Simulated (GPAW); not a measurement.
The system is Cr.

```
CELL_PARAMETERS angstrom
2.71400 0.00000 0.00000
-1.35700 2.35039 0.00000
0.00000 0.00000 4.41000
ATOMIC_POSITIONS crystal
Cr 0.66667 0.33333 0.75000
Cr 0.33333 0.66667 0.25000
```

This isn't the form of Cr at room conditions, which is bcc.

Base run:

| Item | Value |
| --- | --- |
| Program | GPAW 26.7.0 |
| Functional | PBEsol |
| Potentials or basis | PAW data sets generated in the run's folder for this functional |
| Cutoff | 600 eV |
| Basis | pw |
| k mesh | 10 × 10 × 5 |
| Occupations | fermi-dirac, width 0.05 eV |
| Spin | collinear spin, ferromagnetic start |
| Starting moments | [3.0, 3.0] μB |

Its results: pressure -31.5 GPa; net moment 1.94 μB per cell; site moments Cr +0.86 μB.

The run is repeated on the same cell with these changes: hubbard terms from none to Cr d U = 1 eV. What comes out?

Pressure -19.2 GPa; net moment 4.02 μB per cell; site moments Cr +1.82 μB.

Caveats: the pressure on the cell as given is tens of GPa (some runs); the U is typed as a test and isn't derived for this compound (some runs).

Wall times with 2 atoms in the input: PBEsol+U band structure, 50 s; PBEsol band structure, 58 s. They ran on one thread of AMD EPYC 7R43 (Zen 3). The times give a sense of scale, and aren't a controlled comparison. The hosts were shared with other jobs.
